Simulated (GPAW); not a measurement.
# HgTe (P3_221) in GPAW: a series of runs

Runs on HgTe. Level: LDA. Tasks: band structure, equation of state.

Everything below comes from runs of GPAW 26.7.0. Logs are shortened: lines on timing, memory, paths and dates and some standing lists are left out, and cuts for length are marked. The log counts tension as positive stress, the text compression.

## (1) The structure

It takes space group P3_221 (No. 154, trigonal). The conventional cell has a = 4.663 Å, b = 4.663 Å, c = 10.408 Å, α = 90.00°, β = 90.00°, γ = 120.00°. Around Hg (site symmetry 2) lie 2 Te at 2.72 Å. Te (site symmetry 2) has 2 Hg at 2.72 Å as nearest neighbours.

Measurements of this composition are mostly on another form, of space group No. 216.

## (2) Band structure, LDA

run.py

```python
from ase import Atoms
from ase.dft.bandgap import bandgap
from ase.io import write
from ase.units import GPa
from gpaw import GPAW, PW

atoms = Atoms(['Hg', 'Hg', 'Hg', 'Te', 'Te', 'Te'],
              cell=[[4.6629258666, 0.0, 0.0],
                    [-2.3314629333, 4.0382122564, 0.0],
                    [0.0, 0.0, 10.4080035]],
              scaled_positions=[[0.0, 0.31168083, 0.3333333333],
                                [0.31168083, 0.0, 0.6666666667],
                                [0.68831917, 0.68831917, 0.0],
                                [0.0, 0.4862828, 0.8333333333],
                                [0.4862828, 0.0, 0.1666666667],
                                [0.5137172, 0.5137172, 0.5]],
              pbc=True)

calc = GPAW(mode=PW(600),
            xc='LDA',
            kpts={'size': (5, 5, 2), 'gamma': True},
            occupations={'name': 'fermi-dirac', 'width': 0.05},
            nbands=44,
            convergence={'density': 1e-05, 'energy': 1e-05},
            maxiter=150,
            txt='gpaw.txt')
atoms.calc = calc
energy = atoms.get_potential_energy()
forces = atoms.get_forces()
stress = atoms.get_stress()
calc.write('gs.gpw')
write('result.traj', atoms)
print(f'Energy: {energy:.6f} eV')
print('Forces (eV/A):')
print(forces.round(4))
print('Stress (GPa):', (stress / GPa).round(3))
print('Fermi level:', round(calc.get_fermi_level(), 4), 'eV')
print(f'Gap: {bandgap(calc)[0]:.4f} eV, direct: {bandgap(calc, direct=True)[0]:.4f} eV')

path = atoms.cell.bandpath('GMKGALHA,LM,KH', npoints=80, eps=1e-4)
bs_calc = calc.fixed_density(kpts=path, symmetry='off', nbands=75,
                             convergence={'bands': 'CBM+6.0', 'eigenstates': 1e-6}, txt='bands.txt')
bs = bs_calc.band_structure()
bs.write('bs.json')
print(f'Gap on the path: {bandgap(bs_calc)[0]:.4f} eV')
```

Potentials or basis: the program's PAW data sets (release 1.2.1) made for this functional, pw.

On the command line:

```sh
$ OMP_NUM_THREADS=1 python run.py
```

gpaw.txt:

```text
__  _  _
 | _ |_)|_||  |
 |__||  | ||/\| - 26.7.0

Input parameters:
  mode=PW(ecut=600.0),
  convergence={'density': 1e-05, 'energy': 1e-05},
  kpts=MonkhorstPack(size=(5, 5, 2), gamma=True),
  maxiter=150,
  nbands=44,
  occupations=Occupations(name='fermi-dirac', width=0.05),
  xc=XC(name='LDA')

Diagonalizing LCAO Hamiltonian
Converting LCAO to pw mode

        Te

             Hg
              Te

         Hg

               Te
               Hg

Atoms  # Å, Bohr magnetons
|   | symbol |         x |        y |        z |    initial magnetic moments |
|---|--------|-----------|----------|----------|-----------------------------|
| 0 |     Hg | -0.726672 | 1.258633 | 3.469334 | ( 0.0000,  0.0000,  0.0000) |
| 1 |     Hg |  1.453345 | 0.000000 | 6.938669 | ( 0.0000,  0.0000,  0.0000) |
| 2 |     Hg |  1.604791 | 2.779579 | 0.000000 | ( 0.0000,  0.0000,  0.0000) |
| 3 |     Te | -1.133750 | 1.963713 | 8.673336 | ( 0.0000,  0.0000,  0.0000) |
| 4 |     Te |  2.267501 | 0.000000 | 1.734667 | ( 0.0000,  0.0000,  0.0000) |
| 5 |     Te |  1.197713 | 2.074499 | 5.204002 | ( 0.0000,  0.0000,  0.0000) |

Unit cell  # Å
| periodic |         x |        y |         z |   lengths |     angles |
|----------|-----------|----------|-----------|-----------|------------|
|      yes |  4.662926 | 0.000000 |  0.000000 |  4.662926 |  90.000000 |
|      yes | -2.331463 | 4.038212 |  0.000000 |  4.662926 |  90.000000 |
|      yes |  0.000000 | 0.000000 | 10.408003 | 10.408003 | 120.000000 |

Number of symmetries: 2
Symmetry operations  # r_c * U_cc + t_c -> r_c
|   | kind |            matrix            |
|---|------|------------------------------|
| 0 |  E   |  1, 0, 0,  0, 1, 0,  0, 0, 1 |
| 1 |  C2  |  0, 1, 0,  1, 0, 0,  0, 0,-1 |

BZ-sampling:
  Number of BZ points: 50
  Number of IBZ points: 18

  Monkhorst-Pack size: [5, 5, 2]
  Monkhorst-Pack shift: [0.0, 0.0, 0.25]

K-points  # in reciprocal-cell coordinates
|     |                                coordinates |     weight |
|-----|--------------------------------------------|------------|
|   0 | (  0.00000000,   0.00000000,   0.00000000) | 0.02000000 |
|   1 | (  0.00000000,   0.00000000,   0.50000000) | 0.02000000 |
|   2 | (  0.20000000,  -0.20000000,   0.00000000) | 0.04000000 |
|   3 | (  0.20000000,  -0.20000000,   0.50000000) | 0.04000000 |
|   4 | (  0.20000000,   0.00000000,   0.00000000) | 0.08000000 |
|   5 | (  0.20000000,   0.00000000,   0.50000000) | 0.08000000 |
|   6 | (  0.20000000,   0.20000000,   0.00000000) | 0.04000000 |
|   7 | (  0.20000000,   0.20000000,   0.50000000) | 0.04000000 |
|   8 | (  0.40000000,  -0.40000000,   0.00000000) | 0.04000000 |
|   9 | (  0.40000000,  -0.40000000,   0.50000000) | 0.04000000 |
| ... |                                            |            |
|  17 | (  0.40000000,   0.40000000,   0.50000000) | 0.04000000 |

Plane wave coefficients: 6605
Cutoff: 600.0 eV

Spin-components: 1 (collinear spins)
Bands:           44
Projectors:      33
Spin-degeneracy: 2
Datatype:        complex128

Parallelization:
  kpt:    1
  domain: 1
  band:   1

Density:
  Valence electrons: 72.0
  Components: 1
  Grid points: [27 27 60]
  Charge: 0.0  # |e|

Potential:
  Grid points: [27 27 60]

species:
  Hg:
    name:    Mercury
    Z:       80.0
    valence: 18
    core:    62
    charge:  0.0  # [|e|]
    compensation charges:
      type: gauss
      rc: 0.41  # [Å]
      lmax: 2
    cutoffs:
      filter: 2.17  # [Å]
      core: 2.06  # [Å]
    projectors
    | kind |    occ | energy [eV] | rcut [Å] |
    |------|--------|-------------|----------|
    |   6s |  2.000 |      -7.094 |    1.307 |
    |   5p |  6.000 |     -66.817 |    1.291 |
    |   6p |  0.000 |      -1.195 |    1.291 |
    |   5d | 10.000 |     -10.099 |    1.302 |
    |    s |        |      20.118 |    1.307 |
    |    d |        |      17.112 |    1.302 |

    Using partial waves for Hg as LCAO basis

  Te:
    name:    Tellurium
    Z:       52.0
    valence: 6
    core:    46
    charge:  0.0  # [|e|]
    compensation charges:
      type: gauss
      rc: 0.36  # [Å]
      lmax: 2
    cutoffs:
      filter: 2.09  # [Å]
      core: 3.17  # [Å]
    projectors
    | kind |    occ | energy [eV] | rcut [Å] |
    |------|--------|-------------|----------|
    |   5s |  2.000 |     -15.337 |    1.180 |
    |   5p |  4.000 |      -6.113 |    1.196 |
    |    s |        |      11.875 |    1.180 |
    |    p |        |      21.098 |    1.196 |
    |    d |        |       0.000 |    1.238 |

    Using partial waves for Te as LCAO basis

Reference energy: -2152507.371668  # eV

eigensolver:
  PPCG
  Converge bands: occupied
  niter=2

density mixing:
  MSR1-Mixer
  Pratt-step length: 0.05
  Maximum mixing coefficient: 0.75
  Old densities: 10
  SVD Regularization: 0.005
  Good broyden scale: 1.0
  Trust region scale: 1.0
  Backstep threshold: 4.0
  History deletion threshold: 6.0
  Fourier metric: weight=20.0, sigma=0.015

occupation numbers:
  Fermi-Dirac:
    width: 0.0500  # eV

poisson solver:
  ecut: 4800.0  # eV

xc functional:
  name: None

convergence criteria:
- Maximum integral of absolute [dens]ity change: 1e-05 electrons / valence electron
- Maximum [total energy] change in last 3 cyles: 1e-05 eV / valence electron
- Maximum integral of absolute [eigenst]ate change: 4e-08 eV^2 / valence electron
maximum number of iterations: 150

SCF iterations
|iter     | |      energy | eigst |  dens |
|---------|-|-------------|-------|-------|
|iter:   1| |  -17.772804 | -0.03 |       |
|iter:   2| |  -17.641095 | -1.68 | -1.40 |
|iter:   3| |  -17.210099 | -1.62 | -1.45 |
|iter:   4| |  -17.221294 | -2.46 | -1.82 |
|iter:   5| |  -17.230704 | -3.22 | -2.27 |
|iter:   6| |  -17.231400 | -4.27 | -3.17 |
|iter:   7| |  -17.231513 | -4.72 | -3.59 |
|iter:   8| |  -17.231475c| -5.22 | -3.55 |
|iter:   9| |  -17.231480c| -5.94 | -4.24 |
|iter:  10| |  -17.231481c| -6.89 | -4.77 |
|iter:  11| |  -17.231481c| -7.53c| -5.31c|

Converged in 11 steps
Energy contributions relative to reference atoms: (reference = -2152507.371668)

Energy contributions:
  Kinetic:          64.731981
  Coulomb:         -53.826004
  Zero:             -6.284032
  External:          0.000000
  Xc:              -21.853389
  Entropy:          -0.000074
  Spinorbit:         0.000000
  ----------------------------
  Free energy:     -17.231518
  Extrapolated:    -17.231481

dipole moment: (-18.130299, -31.402599, -36.271974)  # |e|*Ang

Fermi level: 4.661
Eigenvalues  # (at kpt = [0.000, 0.000, 0.000])
| band index |      eig [eV] | occ [0-2] |
|------------|---------------|-----------|
|          0 |       -59.085 |     2.000 |
|        ... |               |           |
|         28 |        -0.159 |     2.000 |
|         29 |         2.499 |     2.000 |
|         30 |         2.688 |     2.000 |
|         31 |         3.108 |     2.000 |
|         32 |         3.108 |     2.000 |
|         33 |         4.163 |     2.000 |
[... 8 lines left out ...]
|         42 |         8.795 |     0.000 |
|         43 |         8.795 |     0.000 |

Gap: 0.606 eV
Transition (v -> c):
  (s=0, k=1, n=35, [0.00, 0.00, 0.50]) -> (s=0, k=0, n=36, [0.00, 0.00, 0.00])
Direct/indirect transitions are different
Direct gap: 0.777 eV
Transition at: (s=0, k=0, n=35, [0.00, 0.00, 0.00])

Forces  # eV/Ang
|        x |        y |        z |
|----------|----------|----------|
| -0.02028 |  0.03503 |  0.00023 |  # Hg   0
|  0.04048 | -0.00005 | -0.00023 |  # Hg   1
| -0.02023 | -0.03503 |  0.00000 |  # Hg   2
| -0.07462 |  0.12916 | -0.00006 |  # Te   3
|  0.14917 | -0.00004 |  0.00006 |  # Te   4
| -0.07462 | -0.12924 |  0.00000 |  # Te   5

Stress tensor  # eV/Ang^3
|        x |         y |         z |
|----------|-----------|-----------|
| 0.019465 |  0.000000 |  0.000000 |
| 0.000000 |  0.019465 | -0.000000 |
| 0.000000 | -0.000000 |  0.021574 |

# Writing to gs.gpw (mode='')
```

Run time: 11 min. Hardware: 1 thread of Arm Neoverse V1, shared host; peak memory 1.1 GiB.

Results:

| Property | Result |
| --- | --- |
| Free energy | -17.2315 eV |
| Pressure | -3.2 GPa |
| Largest force | 0.149 eV/Å |
| Band gap on the k mesh | 0.61 eV, indirect (least direct gap 0.78 eV) |
| Band gap along the path | 0.61 eV, indirect (least direct gap 0.76 eV) |

Forces in eV/Å, atoms in the order of the input:
```
Hg  -0.020  0.035  0.000
Hg   0.040  0.000  0.000
Hg  -0.020 -0.035  0.000
Te  -0.075  0.129  0.000
Te   0.149  0.000  0.000
Te  -0.075 -0.129  0.000
```

Levels at the corners of the path, in eV from the valence-band top:
| point | band 32 | band 33 | band 34 | band 35 | band 36 | band 37 | band 38 | band 39 | band 40 | band 41 |
| --- | --- | --- | --- | --- | --- | --- | --- | --- | --- | --- |
| Γ | -1.25 | -1.25 | -0.19 | -0.17 | -0.17 | 0.61 | 2.12 | 2.12 | 3.05 | 3.05 |
| M | -2.36 | -2.03 | -1.31 | -1.05 | -0.86 | 0.69 | 1.55 | 1.76 | 2.53 | 4.26 |
| K | -2.70 | -2.70 | -1.35 | -0.97 | -0.97 | 0.87 | 1.55 | 1.55 | 4.73 | 4.73 |
| Γ | -1.25 | -1.25 | -0.19 | -0.17 | -0.17 | 0.61 | 2.12 | 2.12 | 3.05 | 3.05 |
| A | -1.27 | -1.27 | -0.26 | -0.26 | 0.00 | 1.43 | 1.43 | 2.00 | 2.68 | 3.97 |
| L | -2.32 | -2.03 | -1.92 | -1.04 | -0.77 | 0.99 | 1.58 | 2.26 | 2.65 | 3.65 |
| H | -2.66 | -2.25 | -2.25 | -2.03 | -0.92 | 1.73 | 2.20 | 2.20 | 3.77 | 3.88 |
| A | -1.27 | -1.27 | -0.26 | -0.26 | 0.00 | 1.43 | 1.43 | 2.00 | 2.68 | 3.97 |
| L | -2.32 | -2.03 | -1.92 | -1.04 | -0.77 | 0.99 | 1.58 | 2.26 | 2.65 | 3.65 |
| M | -2.36 | -2.03 | -1.31 | -1.05 | -0.86 | 0.69 | 1.55 | 1.76 | 2.53 | 4.26 |
| K | -2.70 | -2.70 | -1.35 | -0.97 | -0.97 | 0.87 | 1.55 | 1.55 | 4.73 | 4.73 |
| H | -2.66 | -2.25 | -2.25 | -2.03 | -0.92 | 1.73 | 2.20 | 2.20 | 3.77 | 3.88 |

Caveat: spin-orbit coupling is left out, which moves the levels of the heavy elements. A hybrid or GW would open this gap; LDA tends to underestimate it.

## (3) Equation of state, LDA

run.py

```python
from ase import Atoms
from ase.eos import EquationOfState
from ase.io import Trajectory
from ase.units import GPa
from gpaw import GPAW, PW

atoms = Atoms(['Hg', 'Hg', 'Hg', 'Te', 'Te', 'Te'],
              cell=[[4.6629258666, 0.0, 0.0],
                    [-2.3314629333, 4.0382122564, 0.0],
                    [0.0, 0.0, 10.4080035]],
              scaled_positions=[[0.0, 0.31168083, 0.3333333333],
                                [0.31168083, 0.0, 0.6666666667],
                                [0.68831917, 0.68831917, 0.0],
                                [0.0, 0.4862828, 0.8333333333],
                                [0.4862828, 0.0, 0.1666666667],
                                [0.5137172, 0.5137172, 0.5]],
              pbc=True)

traj = Trajectory('eos.traj', 'w')
volumes, energies = [], []
for x in [0.94, 0.96, 0.98, 1.0, 1.02, 1.04, 1.06]:
    a = atoms.copy()
    a.set_cell(atoms.cell * x**(1 / 3), scale_atoms=True)
    calc = GPAW(mode=PW(600),
                xc='LDA',
                kpts={'size': (5, 5, 2), 'gamma': True},
                occupations={'name': 'fermi-dirac', 'width': 0.05},
                nbands=44,
                convergence={'density': 1e-05, 'energy': 1e-05},
                maxiter=150,
                txt=f'eos-{x:.2f}.txt')
    a.calc = calc
    energies.append(a.get_potential_energy(force_consistent=True))
    volumes.append(a.get_volume())
    p = -a.get_stress()[:3].mean() / GPa
    calc.write(f'eos-{x:.2f}.gpw')
    traj.write(a)
    print(f'{x:.2f} {volumes[-1]:10.4f} A^3 {energies[-1]:14.6f} eV {p:9.3f} GPa', flush=True)

v0, e0, B = EquationOfState(volumes, energies, eos='birchmurnaghan').fit()
print(f'V0 = {v0:.4f} A^3, E0 = {e0:.6f} eV, B0 = {B / GPa:.2f} GPa')
```

Potentials or basis: the program's PAW data sets (release 1.2.1) made for this functional, pw.

On the command line:

```sh
$ OMP_NUM_THREADS=1 python run.py
```

It took 13 min on 1 thread of Arm Neoverse V1, shared host; peak memory 0.55 GiB.

Results (log left out):

```yaml
Equilibrium_volume: "30.34 Å³/atom (rough: see the caveat)"
Bulk_modulus_at_fixed_shape_and_positions: 52 GPa (rough)
```

Energy against volume, from the lowest point:
```csv
volume (Å³/atom),energy (meV/atom)
30.704,0.00
31.357,4.52
32.010,12.79
32.664,24.32
33.317,38.72
33.970,55.61
34.623,74.68
```

Caveat: the minimum lies near or beyond the end of the volumes run; the cell was scaled at fixed shape and fractional positions, which overstates the stiffness of a crystal with free parameters, most of all of layers and chains.

## (4) For comparison

An earlier run on the cell as given: functional PBEsol; potentials or basis PAW data sets generated in the run's folder for this functional; cutoff 600 eV; basis pw; k mesh 7 × 7 × 3; occupations fermi-dirac, width 0.05 eV; no spin polarisation.

- Pressure: -1.7 GPa
- Largest force: 0.061 eV/Å
- Band gap on the k mesh: 0.67 eV, indirect (least direct gap 0.82 eV)

## (5) The runs side by side

| task | level | potentials or basis | k mesh | band path | band points | gap on the mesh (eV) | pressure (GPa) | largest force (eV/Å) |
| --- | --- | --- | --- | --- | --- | --- | --- | --- |
| band structure | LDA | the program's PAW data sets (release 1.2.1) made for this functional, pw | 5 × 5 × 2 | GMKGALHA,LM,KH | 80 | 0.61 | -3.2 | 0.15 |
| equation of state | LDA | the program's PAW data sets (release 1.2.1) made for this functional, pw | 5 × 5 × 2 | - | - | - | - | - |
| single point | PBEsol | PAW data sets generated in the run's folder for this functional, pw | 7 × 7 × 3 | - | - | 0.67 | -1.7 | 0.06 |

Alike in all rows: no spin polarisation; cell as given; cutoff (eV) 600; smearing fermi-dirac 0.05 eV.

Caveats: spin-orbit coupling is left out, which moves the levels of the heavy elements (some runs); the minimum lies near or beyond the end of the volumes run (some runs); the cell was scaled at fixed shape and fractional positions, which overstates the stiffness of a crystal with free parameters, most of all of layers and chains (some runs); an odd mesh through Γ misses points on the zone boundary, where band edges often lie (some runs).

Total energies depend on the potentials used, so only differences within one code and one set of settings carry meaning.
